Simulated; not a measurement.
MnSe:

```
CELL_PARAMETERS angstrom
0.00000 2.73429 2.73429
2.73429 0.00000 2.73429
2.73429 2.73429 0.00000
ATOMIC_POSITIONS crystal
Se 0.50000 0.50000 0.50000
Mn 0.00000 0.00000 0.00000
```

The cell is a database's computed one.

Alike in all runs: program unnamed; functional PBE; potentials or basis built-in PAW; cutoff 420 eV (not typed: the program's choice for these potentials); k mesh 7 × 7 × 7; occupations fermi-dirac, width 0.05 eV.

Task: Only the start or the spin constraint differs. Which run ends lowest in energy?
A. collinear spin, ferromagnetic start of up to 6 μB; fixed moment 6
B. collinear spin, ferromagnetic start of up to 1 μB; fixed moment 1
C. collinear spin, ferromagnetic start of up to 5 μB; fixed moment 5
D. collinear spin, ferromagnetic start of up to 2 μB; fixed moment 2
E. collinear spin, ferromagnetic start of up to 4 μB; fixed moment 4
F. collinear spin, ferromagnetic start of up to 3 μB; fixed moment 3

Result: C.

```csv
start,free energy over the lowest (meV/atom),net moment (μB),site or absolute moments (μB),gap
"collinear spin, ferromagnetic start of up to 3 μB; fixed moment 3",378.8,3.00,Se -0.15; Mn +3.07,-
"collinear spin, ferromagnetic start of up to 8 μB; fixed moment 8",4352.7,8.00,Se +1.31; Mn +5.06,-
"collinear spin, ferromagnetic start of up to 4 μB; fixed moment 4",79.1,4.00,Se -0.05; Mn +3.85,-
"collinear spin, ferromagnetic start of up to 6 μB; fixed moment 6",1113.2,6.00,Se +0.55; Mn +4.67,-
"collinear spin, ferromagnetic start of up to 2 μB; fixed moment 2",676.8,2.00,Se -0.09; Mn +2.04,-
"collinear spin, program default start; fixed moment 0",1119.1,0.00,-,-
"collinear spin, ferromagnetic start of up to 1 μB; fixed moment 1",859.4,1.00,Se -0.01; Mn +1.01,-
"collinear spin, ferromagnetic start of up to 5 μB; fixed moment 5",0.0,5.00,Se +0.18; Mn +4.43,-
```

All polarised runs hold their moment fixed, so the table maps the energy against it. A still lower state may exist.

Caveats: the total moment is fixed, so each spin has its own Fermi level; a cell with one magnetic atom can't hold antiferromagnetic order, which such compounds often take (some runs).

Run times: 8 timed runs behind this (PBE single point; inputs of 2 atoms) needed 1.1 to 2.9 s of wall time each (median 2.2 s), on 2 threads of Arm Neoverse V1. Launch command: `dft run input.yaml --threads 2 --pin off --max-ram 5632MiB --backend cpu --events-out ev --progress --plain --runs-dir out`. The hosts were shared, and the program was a development build.
